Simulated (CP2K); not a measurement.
# PbO2: equation of state with LDA

The system is PbO2.

```
CELL_PARAMETERS angstrom
3.82119 0.00000 0.00000
1.91060 3.30925 0.00000
1.91060 1.10308 3.11999
ATOMIC_POSITIONS crystal
Pb 0.00000 0.00000 0.00000
O 0.75000 0.75000 0.75000
O 0.25000 0.25000 0.25000
```

The cell comes from a database or a generator and needn't be the stable form of this composition.

* Program: CP2K 2026.2
* Task: equation of state
* Functional: LDA
* Potentials or basis: GTH_POTENTIALS Pb GTH-PADE-q4, O GTH-PADE-q6; TZVP-MOLOPT-PBE-GTH basis
* Density cutoff: 8163 eV
* k mesh: 9 × 9 × 9
* Occupations: fermi-dirac, width 0.1 eV
* Spin: no spin polarisation
* SCF solver: diagonalisation with k points
* Quickstep method: GPW
* EPS_DEFAULT: 1.0E-9
* EPS_SCF: 1.0E-6
* MAX_SCF: 100
* SCF_GUESS: ATOMIC
* k points reduced by the point group: yes
* Mesh centred on Gamma: yes
* CHOLESKY: OFF
* EPS_EIGVAL: 1.0E-7
* MIXING METHOD: BROYDEN_MIXING
* MIXING ALPHA: 0.4
* NBUFFER: 8
* NGRIDS: 5
* Basis sets: Pb TZVP-MOLOPT-PBE-GTH-q4, O TZVP-MOLOPT-PBE-GTH-q6
* Potentials: Pb GTH-PADE-q4 of GTH_POTENTIALS, O GTH-PADE-q6 of GTH_POTENTIALS
* ADDED_MOS: [12]
* REL_CUTOFF (Ry): 60 Ry
* MIXING BETA (1/bohr): 1.5 1/bohr
* CUTOFF of the grids: 600 Ry

```yaml
Equilibrium_volume: "12.07 Å³/atom (rough: see the caveat)"
Bulk_modulus: 168 GPa (rough)
```

Energy against volume, from the lowest point:
| volume (Å³/atom) | energy (meV/atom) |
| --- | --- |
| 12.362 | 0.00 |
| 12.625 | 8.75 |
| 12.888 | 22.03 |
| 13.151 | 39.31 |
| 13.414 | 60.10 |
| 13.677 | 83.95 |
| 13.940 | 110.46 |

All runs of the series together: 2.7 min on 1 thread of Arm Neoverse V2 (shared host).

Caveat: the minimum lies near or beyond the end of the volumes run; the basis of atomic orbitals isn't converged, which shifts pressures, moduli and gaps. The run has no spin-orbit coupling, so splittings on Pb are missing.
